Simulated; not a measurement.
## TlPH2O4: a ladder of calculations

Cell of run 1: a COD entry, its atoms then relaxed with PBE in this cell.

```cif
data_TlPH2O4
_symmetry_space_group_name_H-M 'P2_1/c'
_symmetry_Int_Tables_number 14
_cell_length_a 6.5160
_cell_length_b 4.5180
_cell_length_c 14.3080
_cell_angle_alpha 90.000
_cell_angle_beta 91.760
_cell_angle_gamma 90.000
loop_
_atom_site_label
_atom_site_type_symbol
_atom_site_symmetry_multiplicity
_atom_site_Wyckoff_symbol
_atom_site_fract_x
_atom_site_fract_y
_atom_site_fract_z
Tl Tl 4 e 0.2650 0.0100 0.1310
H5 H 4 e 0.7597 0.0232 0.1821
H9 H 2 d 0.5000 0.5000 0.0000
H11 H 2 c 0.0000 0.5000 0.0000
P P 4 e 0.7587 0.4864 0.1212
O17 O 4 e 0.6602 0.7302 0.1793
O21 O 4 e 0.6074 0.3418 0.0484
O25 O 4 e 0.8336 0.2278 0.1897
O29 O 4 e 0.9513 0.6097 0.0726
```

One atom of each set is listed.

All runs are DFT with the program (plane waves and PAW, scalar-relativistic unless spin–orbit coupling is named, Γ-centred meshes, Fermi–Dirac smearing where given) in this cell.

Run 1: PBE, atoms relaxed; 420 eV, 3×5×2 k-points, smearing 0.02 eV.
Run 2: r2SCAN, at the relaxed atoms; 500 eV, 3×5×2 k-points, smearing 0.02 eV.
Run 3: PBE with spin–orbit coupling, at the relaxed atoms; 420 eV, 3×5×2 k-points, smearing 0.02 eV.

```tsv
run	Tl V_zz (η)	O17 V_zz (η)	O21 V_zz (η)	O25 V_zz (η)	O29 V_zz (η)
1	6.30 (0.62)	8.35 (0.12)	9.29 (0.46)	10.88 (0.67)	9.39 (0.51)
2	?	?	?	?	?
3	6.64 (0.63)	8.33 (0.11)	9.28 (0.46)	10.86 (0.67)	9.38 (0.52)
```

V_zz in 10²¹ V/m²; 5 of the 9 sets of like atoms are followed.

(1) Estimate the row of run 2.

## Answers

(1) Tl: 6.00 (0.62); O17: 8.52 (0.13); O21: 9.48 (0.48); O25: 11.09 (0.68); O29: 9.57 (0.51). It lies nearest to run 1, from whose tensors on these sites it differs by 0.31 at most (largest principal value of the difference, on Tl). Taken one at a time, spin–orbit coupling moves the tensors on these sites by up to 0.35 (largest principal value of the change, on Tl), the functional (r2SCAN with its higher cutoff) by 0.31 (Tl).

In run 2 the atoms aren't at the calculated equilibrium (largest force 0.64 eV/Å).

Cost: 3 timed runs behind this (inputs of 32 atoms) needed 62 s to 5.1 min of wall time each, on one thread of Intel Xeon 6975P-C (Granite Rapids). Launch command: `dft run input.yaml --threads 1 --pin off --max-ram 3072MiB --backend cpu --events-out ev --progress --plain --runs-dir out`. The hosts were shared with other jobs. The program was a development build.
